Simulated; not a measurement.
# Al2HgS4: the band gap up the ladder of functionals

The task here is to estimate one member of a computed series from the others.

Program: an electronic-structure code. PAW datasets, plane waves. Calculated at 0 K for a non-magnetic cell.

## The structure to begin with

The cell was relaxed beforehand with r2SCAN.

It is tetragonal, I-4 (No. 82); a = 5.580 Å, c = 10.235 Å in the conventional setting, 22.76 Å³ an atom. Al has 4 S at 2.26 Å; Hg has 4 S at 2.56 Å; S has 2 Al at 2.26 Å and 1 Hg at 2.56 Å.

Structure file:

```
CELL_PARAMETERS angstrom
-2.79008 2.79008 5.11751
2.79008 -2.79008 5.11751
2.79008 2.79008 -5.11751
ATOMIC_POSITIONS crystal
Al 0.25000 0.75000 0.50000
Al 0.50000 0.50000 0.00000
Hg 0.00000 0.00000 0.00000
S 0.14474 0.59791 0.01310
S 0.58481 0.13164 0.98690
S 0.40209 0.41519 0.54684
S 0.86836 0.85526 0.45316
```

Set-up of the first run:

Input file input.yaml:

```yaml
crystal:
  lattice:
    - [-2.7900827619, 2.7900827619, 5.1175052139]
    - [2.7900827619, -2.7900827619, 5.1175052139]
    - [2.7900827619, 2.7900827619, -5.1175052139]
  atoms:
    - { symbol: Al, position: [0.25, 0.75, 0.5] }
    - { symbol: Al, position: [0.5, 0.5, 0.0] }
    - { symbol: Hg, position: [0.0, 0.0, 0.0] }
    - { symbol: S, position: [0.1447434796, 0.5979062942, 0.0130998824] }
    - { symbol: S, position: [0.5848064118, 0.1316435972, 0.9869001176] }
    - { symbol: S, position: [0.4020937058, 0.4151935882, 0.5468371854] }
    - { symbol: S, position: [0.8683564028, 0.8552565204, 0.4531628146] }
kpoints:
  mp_grid: { grid: [6, 6, 6] }
  band_path:
    path:
      - [[0.0, 0.0, 0.0], [8.173719249505e-17, -4.194543291809e-17, 0.5], [0.25, 0.25, 0.25], [3.351804431702e-17, 0.5, 1.821452143689e-18], [0.0, 0.0, 0.0], [0.5, 0.5, -0.5], [0.3243117678003, 0.6756882321997, -0.3243117678003]]
      - [[-0.3243117678003, 0.3243117678003, 0.3243117678003], [0.0, 0.0, 0.0]]
      - [[8.173719249505e-17, -4.194543291809e-17, 0.5], [-0.1486235356006, 0.1486235356006, 0.5]]
      - [[0.5, 0.5, -0.1486235356006], [0.5, 0.5, -0.5]]
    npoints: 10
hamiltonian:
  xc: pbe
scf:
  occupations: { method: fermi_dirac, width: 0.02 }
  n_extra_bands: 5
output:
  forces: true
  stress: true
  eigenvalues: true
```

Run with:

```bash
$ dft run input.yaml --threads 2 --pin off --max-ram 29491MiB --backend cpu --events-out ev --progress --plain --runs-dir out
```

Among the steps run: Band structure with PBE; r2SCAN at the same geometry; Single point with HSE06; Single point with PBE+SOC; Single point with PBE0; LDA; DDH-PBE0 at the same geometry; r2SCAN0 at the same geometry.

One of the session's tables, all rows but one given; the rest of the session is left out.

```
   level  gap (eV)
     PBE      2.11
  r2SCAN      2.49
   HSE06      3.13
 PBE+SOC      2.09
    PBE0      3.83
     LDA      1.90
DDH-PBE0         ?
 r2SCAN0      4.07
```

**Question.** Estimate the row for DDH-PBE0.

As computed: gap (eV): 3.29. In the column «gap (eV)» it lies between HSE06 (3.13) and PBE0 (3.83).

Meshes: PBE 6×6×6, r2SCAN 6×6×6, HSE06 4×4×4, PBE+SOC 6×6×6, PBE0 4×4×4, LDA 6×6×6, DDH-PBE0 4×4×4, r2SCAN0 4×4×4

What this shows: LDA gives the least gap, 1.90 eV, and r2SCAN0 the largest, 4.07 eV. PBE reaches 67 % of the HSE06 value, and r2SCAN 80 %. PBE0 lies 0.69 eV above HSE06, which differs from it by screening the long-range exchange.

Limits of these values: Warnings in the runs' records: stress scf threshold loose, stress exchange threshold loose.

Timing: 8 timed runs behind this (inputs of 7 atoms) took 8.1 s to 2.3 min of wall time each (median 30 s), on 2 threads of AMD EPYC 7R13 (Zen 3), plus one NVIDIA H100 GPU for 5 of the runs. For example: LDA single point, 8.1 s on 2 threads; PBE band structure, 12 s on 2 threads; r2SCAN single point, 18 s on 2 threads; PBE0 single point, 42 s on one NVIDIA H100 GPU, with 2 threads; r2SCAN0 single point, 64 s on one NVIDIA H100 GPU, with 2 threads; HSE06 single point, 76 s on one NVIDIA H100 GPU, with 2 threads. Each time covers all that its run computed. The hosts were shared, so the times are rough. The program was a development build.
